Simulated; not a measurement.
# Deforming Mg₂Si

```xyz
3
Lattice="0.0000 3.1950 3.1950 3.1950 0.0000 3.1950 3.1950 3.1950 0.0000" Properties=species:S:1:pos:R:3 pbc="T T T"
Mg    1.5975    1.5975    1.5975
Mg    4.7925    4.7925    4.7925
Si    0.0000    0.0000    0.0000
```

Atoms are numbered in the order listed.

The cell is COD entry 9009039, as deposited and not checked against the literature; nothing was relaxed. It differs from other determinations.

The calculation used DFT, PBEsol, all-electron LAPW, scalar-relativistic.

The runs use a Γ-centred 9×9×9 k mesh, Fermi–Dirac smearing of 0.05 eV, basis error target 0.5 meV/atom, no spin polarisation.

The unchanged cell is at -1.63 GPa.

Semilocal functionals give too small gaps.

x, y and z are the Cartesian axes of the cell as listed; fractional coordinates follow a strain, and an engineering shear is twice the off-diagonal strain component.

Problem. One change gave: energy change +3 meV/atom; stress change (xx, yy, zz, yz, xz, xy) 0.07, 0.07, 0.07, -0.83, -0.83, -0.83 GPa, compression positive; change of the force on Mg1 (-0.021, -0.021, -0.021) eV/Å. Which change was it?
A. equal xy, yz and zx engineering shear strains of +1 %
B. equal xy, yz and zx engineering shear strains of +2 %
C. equal xy, yz and zx engineering shear strains of -2 %
D. equal xy, yz and zx engineering shear strains of -3 %
E. equal xy, yz and zx engineering shear strains of +3 %
F. equal xy, yz and zx engineering shear strains of -1 %

Solution. B. For equal xy, yz and zx engineering shear strains of -3 %: energy change +8 meV/atom; stress change (xx, yy, zz, yz, xz, xy) 0.17, 0.17, 0.17, 1.40, 1.40, 1.40 GPa, compression positive; change of the force on Mg1 (0.062, 0.062, 0.062) eV/Å. For equal xy, yz and zx engineering shear strains of -1 %: energy change under 1 meV/atom; stress change (xx, yy, zz, yz, xz, xy) 0.02, 0.02, 0.02, 0.44, 0.44, 0.44 GPa, compression positive; change of the force on Mg2 (-0.016, -0.016, -0.016) eV/Å. For equal xy, yz and zx engineering shear strains of -2 %: energy change +4 meV/atom; stress change (xx, yy, zz, yz, xz, xy) 0.08, 0.08, 0.08, 0.91, 0.91, 0.91 GPa, compression positive; change of the force on Mg1 (0.036, 0.036, 0.036) eV/Å. For equal xy, yz and zx engineering shear strains of +1 %: energy change under 1 meV/atom; stress change (xx, yy, zz, yz, xz, xy) 0.02, 0.02, 0.02, -0.42, -0.42, -0.42 GPa, compression positive; change of the force on Mg1 (-0.012, -0.012, -0.012) eV/Å. For equal xy, yz and zx engineering shear strains of +3 %: energy change +7 meV/atom; stress change (xx, yy, zz, yz, xz, xy) 0.16, 0.16, 0.16, -1.21, -1.21, -1.21 GPa, compression positive; change of the force on Mg1 (-0.027, -0.027, -0.027) eV/Å.

Time and hardware: 7 timed runs behind this (inputs of 3 atoms) took 17 to 19 s of wall time each (median 18 s), on one thread of Arm Neoverse V1. Launch command: `dft run input.yaml --threads 1 --pin off --max-ram 6144MiB --backend cpu --events-out ev --progress --plain --runs-dir out`. The hosts were shared with other jobs. The program was a development build.
